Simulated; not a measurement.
**Nd, dhcp: geometry optimisation**

All numbers below come from an electronic-structure code, DFT, r2SCAN, plane waves (500 eV) with PAW, scalar-relativistic. The PAW files were generated under PBE, with cores re-solved for the functional.

k-point mesh 10×10×3, Fermi-Dirac smearing 0.05 eV, starting moments 3.00 ×4 μB. Cell and atoms relax.

Starting structure:

```yaml
crystal:
  lattice:
    - [3.6578981274, 0.0, 0.0]
    - [-1.8289490637, 3.1678327028, 0.0]
    - [0.0, 0.0, 11.7992]
  atoms:
    - { symbol: Nd, position: [0.0, 0.0, 0.0], spin: 3.0 }
    - { symbol: Nd, position: [0.0, 0.0, 0.5], spin: 3.0 }
    - { symbol: Nd, position: [0.3333333333, 0.6666666667, 0.75], spin: 3.0 }
    - { symbol: Nd, position: [0.6666666667, 0.3333333333, 0.25], spin: 3.0 }
hamiltonian:
  xc: r2scan
  pseudopotentials:
    kind: paw
    paw:
      Nd: "pseudopotentials/Nd.paw"
basis:
  ecutwfc: 500
  fft_grid_basis: typed
kpoints:
  mp_grid: { grid: [10, 10, 3], shift: [0, 0, 0] }
magnetization:
  spin_polarized: true
scf:
  occupations: { method: fermi_dirac, width: 0.05 }
relax:
  max_steps: 60
  f_tol: 0.01
  cell: {}
output:
  write_density: true
  write_potential: true
  elf: true
  volumetric_format: npy
```

What cell does the relaxation end in?

P6_3/mmc (spin ignored) with a = 3.757 Å, c = 12.253 Å (c/a = 3.262); 37.44 Å³ per atom against 34.18 at the start (9.5 %).

How much energy does the relaxation gain?

18.5 meV per atom.

Which magnetic state does it end in?

ferromagnetic, net 4.18 μB per atom; moments 3.98 ×2, 3.72 ×2 μB.

Open f shells have many self-consistent states, so the state found may not be the lowest.

A run of the r2SCAN relaxation behind this (4 atoms in its input) took 3.8 min on 4 threads of Arm Neoverse V1, with a peak memory of 1.2 GiB. The command was `dft run input.yaml --threads 4 --pin off --max-ram 8192MiB --backend cpu --events-out ev --progress --plain --runs-dir out`. The host was shared with other jobs. The program was a development build.
